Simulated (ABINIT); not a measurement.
Crystal: Li2O.

```
O Li
1.0
     0.00000    2.32685    2.32685
     2.32685    0.00000    2.32685
     2.32685    2.32685    0.00000
O Li
1 2
Cartesian
  0.0000 0.0000 0.0000
  1.1634 1.1634 1.1634
  3.4903 3.4903 3.4903
```

The cell comes from a database or a generator and needn't be the stable form of this composition.

Program: ABINIT 10.8.3 (patched build). Alike in all runs: task single point; potentials or basis JTH PAW PBE v2.0; no spin polarisation; cell as given; k mesh 10 × 10 × 10; cutoff (eV) 762; smearing fermi-dirac 0.05 eV.

**Question.** Order these runs on this cell by their band gap on the k mesh, lowest first.
A. level PW91
B. level r2SCAN
C. level WC
D. level BLYP

**Answer.** C (4.80 eV), A (4.97 eV), D (5.26 eV), B (5.65 eV).

A k mesh can miss the band edges.

Timing: 4 timed runs behind this (inputs of 3 atoms) took 18 to 48 s of wall time each, on one thread of Arm Neoverse V2. The hosts were shared, so the times are rough.
